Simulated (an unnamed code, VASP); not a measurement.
One calculation of BaF2 (Frankdicksonite), two programs

Contents of INCAR:

```
SYSTEM = BaF2
PREC = Accurate
ENCUT = 520
EDIFF = 1E-7
ISMEAR = -1
SIGMA = 0.05
LREAL = .FALSE.
LASPH = .TRUE.
NELM = 100
ALGO = Normal
ISIF = 2
LWAVE = .FALSE.
LCHARG = .FALSE.
GGA = PE
NBANDS = 19
```

KPOINTS

```
regular mesh
0
G
  8 8 8
  0 0 0
```

POSCAR

```
BaF2
1.0
    0.0000000000      3.1000500000      3.1000500000
    3.1000500000      0.0000000000      3.1000500000
    3.1000500000      3.1000500000      0.0000000000
Ba F
1 2
Direct
    0.0120880000      0.0110820000     -0.0169130000
    0.7527410000      0.7575370000      0.7423390000
    0.2394320000      0.2530620000      0.2590940000
```

The input input.yaml:

```yaml
crystal:
  lattice:
    - [0.0, 3.10005, 3.10005]
    - [3.10005, 0.0, 3.10005]
    - [3.10005, 3.10005, 0.0]
  atoms:
    - { symbol: Ba, position: [0.012088, 0.011082, -0.016913] }
    - { symbol: F, position: [0.752741, 0.757537, 0.742339] }
    - { symbol: F, position: [0.239432, 0.253062, 0.259094] }
hamiltonian:
  xc: pbe
  pseudopotentials: { kind: paw }
kpoints:
  mp_grid: { grid: [8, 8, 8] }
scf:
  occupations: { method: fermi_dirac, width: 0.05 }
output:
  forces: true
  stress: true
  eigenvalues: true
```

Change from the starting cell: atoms moved at random, drawn with an rms of 0.05 Å.

Alike in both runs: task single point; functional PBE; k mesh 8 × 8 × 8; occupations fermi-dirac, width 0.05 eV; no spin polarisation.

```csv
,VASP,unnamed code
version,VASP 6.6.1,unnamed code
potentials or method,"VASP PAW PBE potentials, release 64 (Ba_sv, F)",unnamed-code PAW
plane-wave cutoff (eV),520,420
valence electrons in the cell,24,24
```

|  | VASP | unnamed code | unnamed code less VASP |
| --- | --- | --- | --- |
| gap on the k mesh at the Fermi level (eV) | 6.75 | 6.82 | +0.068 |
| least direct gap on the mesh (eV) | 6.79 | 6.88 | +0.087 |
| pressure (GPa) | 2.5 | 1.4 | -1.10 |
| largest component of the traceless stress (GPa) | 0.51 | 0.39 | -0.120 |
| rms of the force components (eV/Å) | 0.151 | 0.130 | -0.0213 |

Atom by atom the forces differ by 0.022 eV/Å (rms over components). With one functional, cell and mesh, what is left measures potentials, basis and numerics.

Caveats: spin-orbit coupling is left out, which moves the levels of the heavy elements; the pressure holds a Pulay correction of +0.4 GPa for the finite cutoff (unnamed code). A k mesh can miss the band edges.

Run times:

- unnamed code: 16 s of wall time on 1 thread of an Intel Xeon at 2.3 GHz, started by `dft run input.yaml --threads 1 --pin off --max-ram 3584MiB --backend cpu --events-out ev --progress --plain --runs-dir out`.

Each run was timed once on a host shared with other jobs, which can slow it. A time includes anything else that the run computed. The unnamed code was a development build.
